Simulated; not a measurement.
## HgTe: energy above lowest point against volume scale

Results calculated with an electronic-structure code, not measured. Free energy against uniform scaling of the volume at fixed shape and fractions; periodic cell, basis, potentials, k mesh and filling as listed.

The cell before it is scaled or strained (space group P3_221, No. 154):
```
HgTe
1.0
      4.6629     0.0000     0.0000
     -2.3315     4.0382     0.0000
      0.0000     0.0000    10.4080
Hg Te
3 3
Direct
  0.68832 0.68832 0.00000
  0.31168 0.00000 0.66667
  0.00000 0.31168 0.33333
  0.51372 0.51372 0.50000
  0.48628 0.00000 0.16667
  0.00000 0.48628 0.83333
```

Settings of every row: functional PBEsol; dispersion none; accuracy low; potentials PAW; wave cutoff 420 eV; density cutoff 1680 eV; k mesh 5x5x2; k shift 0x0x0; occupations fixed; smearing width 0 eV; spin none.

Limits: loose SCF threshold; no spin-orbit coupling, which can matter with elements this heavy; the cell comes from a prototype or a list of computed structures and needn't be the stable phase.

```
row  volume scale  V (Å³/atom)  energy above lowest point (meV/atom)
  1          0.94       30.703                                   2.5
  2          0.96       31.357                                     0
  3          0.98        32.01                                   1.5
  4             1       32.663                                   6.6
  5          1.02       33.317                                  14.7
  6          1.04        33.97                                  25.5
  7          1.06       34.623                                     ?
```

Question: what energy above lowest point should row 7 give?

Worked fit of energy above lowest point. Take u = (V_r/V)^(2/3) − 1 with V_r = 32.337 Å³ an atom, which is twice the finite (Eulerian) strain; such expansions in the strain, on which the Birch-Murnaghan equation of state is built, carry the rest volume and the bulk modulus. The shown rows have u = 0.03517, 0.02073, 0.0068, -0.00666, -0.01971, -0.03231. Least squares give energy above lowest point = 3.64 − 377 × u + 9519 × u² + 7904 × u³ meV/atom; a parabola predicts inner rows, each left out in turn, worse (root mean square 0.11 against 0.037 meV/atom). All shown rows lie on it to the printed digit. Its lowest point lies at u = 0.0193, or V = 31.42 Å³ an atom, and the curvature there gives the bulk modulus at fixed shape and fractions, B = (4/9)(1 + u)² E″(u)/V = 47 GPa. Letting shape and atoms relax would as a rule lower it, by much in layered, chain or molecular crystals. The withheld row has u = -0.04452, so the fit gives 3.64 − 377 × (-0.04452) + 9519 × (-0.04452)² + 7904 × (-0.04452)³ = 38.6 meV/atom.

The calculation gave 38.8 meV/atom. The fit lies 0.2 meV/atom (0.52 % of the column's range) below it; its largest miss of a shown row is 0.0 meV/atom. This row lies beyond the range of the fit.

Cost: 7 timed runs behind this (inputs of 6 atoms) took 8.3 to 9.6 s of wall time each (median 8.5 s), on one thread of Arm Neoverse V1. The hosts were shared with other jobs. The program was a development build.
